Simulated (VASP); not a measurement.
# Charged layer: truncation along an axis in the plane

ISURFACE names the axis normal to the slab, along which the Coulomb kernel is cut.

Each of these inputs has this fault, where another one for the same material works. The last column compares the two results.

| Material | Functional | What happens |
|---|---|---|
| MoS₂, sheet | PBEsol | energies over the neutral cell off by up to 0.7529 eV |
| Bi₂Te₃, sheet | RPBE | energies over the neutral cell off by up to 0.1195 eV |
| BN, sheet | PBE | energies over the neutral cell off by up to 0.1232 eV |
| Bi₂Se₃, sheet | LDA | energies over the neutral cell off by up to 0.3171 eV |
| Al₂O₃, sheet | PBEsol | energies over the neutral cell off by up to 0.1493 eV |
| ZnSe, sheet | PBEsol | energies over the neutral cell off by up to 2.5797 eV |
| SnO₂, sheet | PBE | energies over the neutral cell off by up to 0.1820 eV |
| MgI₂, sheet | PBE | energies over the neutral cell off by up to 0.3171 eV |

The input for MoS₂ that works:

INCAR.step1:
```
PREC = Accurate
ENCUT = 340
EDIFF = 1E-6
ISMEAR = 0
SIGMA = 0.05
LREAL = F
LASPH = T
ALGO = Normal
NELM = 150
LWAVE = F
LCHARG = F
GGA = PS
KPAR = 4
KERNEL_TRUNCATION/LTRUNCATE = T
KERNEL_TRUNCATION/IDIMENSIONALITY = 2
KERNEL_TRUNCATION/ISURFACE = 3
KERNEL_TRUNCATION/LCOARSEN = F
```

INCAR.step2, as INCAR.step1 but for:
```
+ NELECT = 25.9
```

INCAR.step3 changes the same tag again: NELECT = 25.95.

KPOINTS:
```
Automatic mesh
0
Gamma
  12 12 1
  0 0 0
```

POSCAR:
```
MoS2
1.0
    3.1417598985      0.0000000000      0.0000000000
    1.5708799493      2.7208438847      0.0000000000
    0.0000000000      0.0000000000     17.1164206535
S Mo
2 1
Direct
    0.0000000000      0.0000000000      0.4089640084
    0.0000000000      0.0000000000      0.5910359916
    0.6666666667      0.6666666667      0.4999970443
```

Commands (each step's output is kept before the next begins):
```
cat potpaw_PBE.64/S/POTCAR potpaw_PBE.64/Mo_sv/POTCAR > POTCAR
cp INCAR.step1 INCAR
mpirun -np 4 vasp_std > vasp.out
rm WAVECAR CHG
cp INCAR.step2 INCAR
mpirun -np 4 vasp_std > vasp.out
rm WAVECAR CHG
cp INCAR.step3 INCAR
mpirun -np 4 vasp_std > vasp.out
```

Changes against the working input:
```
(all steps)
- KERNEL_TRUNCATION/ISURFACE = 3
+ KERNEL_TRUNCATION/ISURFACE = 1
```

The working inputs serve as the yardstick here. Their own meshes and cutoffs needn't be converged.

Time and hardware: 24 timed runs behind this (inputs of 2 to 5 atoms) took 36 s to 26 min of wall time each (median 1.9 min), on 4 MPI ranks of various AMD EPYC and Intel Xeon processors. Of these: LDA relaxation (5 atoms), 13 min; PBEsol relaxation (3 runs, 3 to 5 atoms), 10 to 26 min each; PBE relaxation (3 runs, 2 to 3 atoms), 7.4 to 21 min each; RPBE relaxation (5 atoms), 25 min. Each time covers all that its run computed. The hosts were shared with other jobs.
